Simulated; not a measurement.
The system is NaTiO2.

```
Ti Na O
1.0
     1.50659    0.86983    5.39905
    -1.50659    0.86983    5.39905
     0.00000   -1.73966    5.39905
Ti Na O
1 1 2
Cartesian
  0.0000 0.0000 8.0986
  0.0000 0.0000 0.0000
  0.0000 0.0000 3.8257
  0.0000 0.0000 12.3714
```

The cell comes from a database or a generator and needn't be the stable form of this composition.

| Property | Result |
| --- | --- |
| Program | unnamed code |
| Task | relaxation of cell and atoms |
| Functional | HSE06 |
| Potentials or basis | built-in PAW |
| Cutoff | 420 eV (not typed: the program's choice for these potentials) |
| k mesh | 6 × 6 × 6 |
| Occupations | fermi-dirac, width 0.05 eV |
| Spin | no spin polarisation |

At the start: volume 10.61 Å³/atom.

Q: Where does the relaxation end?

A: It ends after 7 steps and the volume is 10.40 Å³/atom (-2.1 %); space group R-3m (No. 166, to 0.05 Å).

Step by step:
| step | energy change (eV) | largest force (eV/Å) | volume (Å³) |
| --- | --- | --- | --- |
| 1 | 0.0000 | 0.1728 | 42.45 |
| 2 | -0.0278 | 0.1598 | 41.79 |
| 3 | -0.0312 | 0.0078 | 41.66 |
| 4 | -0.0314 | 0.0065 | 41.62 |
| 5 | -0.0300 | 0.0060 | 41.62 |
| 6 | -0.0301 | 0.0067 | 41.58 |
| 7 | -0.0300 | 0.0068 | 41.58 |

Final structure:
```yaml
crystal:
  lattice:
    - [1.48016, 0.85457, 5.47874]
    - [-1.48016, 0.85457, 5.47874]
    - [0.00000, -1.70914, 5.47874]
  atoms:
    - { symbol: Ti, position: [0.50000, 0.50000, 0.50000] }
    - { symbol: Na, position: [0.00000, 0.00000, 0.00000] }
    - { symbol: O, position: [0.23607, 0.23607, 0.23607] }
    - { symbol: O, position: [0.76393, 0.76393, 0.76393] }
```

Caveat: the k mesh is coarse (spacing up to 0.41 Å⁻¹), so the values aren't converged, least of all with exact exchange; the plane-wave basis is chosen anew once the cell has moved, so the energies of steps on either side of that aren't comparable; the pressure holds a Pulay correction of +0.4 GPa for the finite cutoff; an odd number of electrons without spin polarisation forces a metal; a magnetic or distorted state may lie lower; the PAW data sets come from PBE, with cores solved anew for the run's functional, which leaves a small shift of forces and pressure.

Run time: the HSE06 cell relaxation behind this (4 atoms in its input) needed 2.3 min on one NVIDIA H100 GPU, with 2 threads of AMD EPYC 7R13 (Zen 3). The host was shared, so the time is rough. The program was a development build.
